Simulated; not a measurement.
# C: predicting SCF behaviour

The cell (2 atoms) is C as a measured crystal structure (space group Fd-3m). Source: COD entry 9012292; it may be a high-temperature, high-pressure or metastable form.

```
C
1.0
     0.00000    1.78342    1.78342
     1.78342    0.00000    1.78342
     1.78342    1.78342    0.00000
C
2
Cartesian
  1.7834 1.7834 1.7834
  2.6751 2.6751 2.6751
```

Numbers behind element symbols give the atom's place in this list.

Computed with a development build ahead of 0.2.0, DFT, PBE, PAW, plane waves, scalar-relativistic.

```yaml
Plane-wave_cutoff: 420 eV
k-point_mesh: 11×11×11 (Γ-centred)
Occupations: Fermi–Dirac smearing, 0.1 eV
Spin: off
```

The starting density is a sum of atomic densities corrected by a trained network, so it is already close to self-consistency.

Gaps of semilocal functionals run low against measured ones.

Default run: converged in 6 iterations, with a gap of 4.14 eV on the k-mesh. The search for lower states is off, and runs that name a mixer don't switch to direct minimisation.

(1) What happens with linear mixing, β 0.05, no preconditioner (limit 60 iterations)?

(2) Outcome with cutoff 180 eV (limit 60 iterations)?

(3) Change to linear mixing, β 0.9, no preconditioner (limit 60 iterations). Does it converge, and to what?

(4) Outcome with linear mixing, β 0.2, no preconditioner (limit 60 iterations)?

(5) Change to Anderson, β 0.2, history 8, no preconditioner (limit 60 iterations). Does it converge, and to what?

(6) Rank these settings by the iterations they needed, fewest first.
A. linear mixing, β 0.2, no preconditioner
B. default SCF settings
C. linear mixing, β 0.9, no preconditioner
D. Broyden, β 0.3, preconditioner LDOS

Answers

(1) Not converged after 60 iterations. The residual is still falling at the end, but too slowly: by 2.8 decades in 60 iterations (from 9.2e-05 to 1.3e-07 eV); the run has run out of iterations.

(2) Converged in 6 iterations: free energy shifted by +2552 meV/atom, so these numbers say nothing of the material, pressure 45.1 GPa against 1.7.

(3) Converged in 3 iterations: the same free energy.

(4) Converged in 16 iterations: the same free energy.

(5) Converged in 5 iterations: the same free energy.

(6) C (3), D (5), B (6), A (16).

Cost: 7 timed runs behind this (inputs of 2 atoms; 1 unconverged or failed) lasted 0.21 to 0.78 s of wall time each (median 0.27 s), on 2 threads of Arm Neoverse V2. Launch command: `dft run input.yaml --threads 2 --pin off --max-ram 5120MiB --backend cpu --events-out ev --progress --plain --runs-dir out`. The hosts were shared with other jobs.
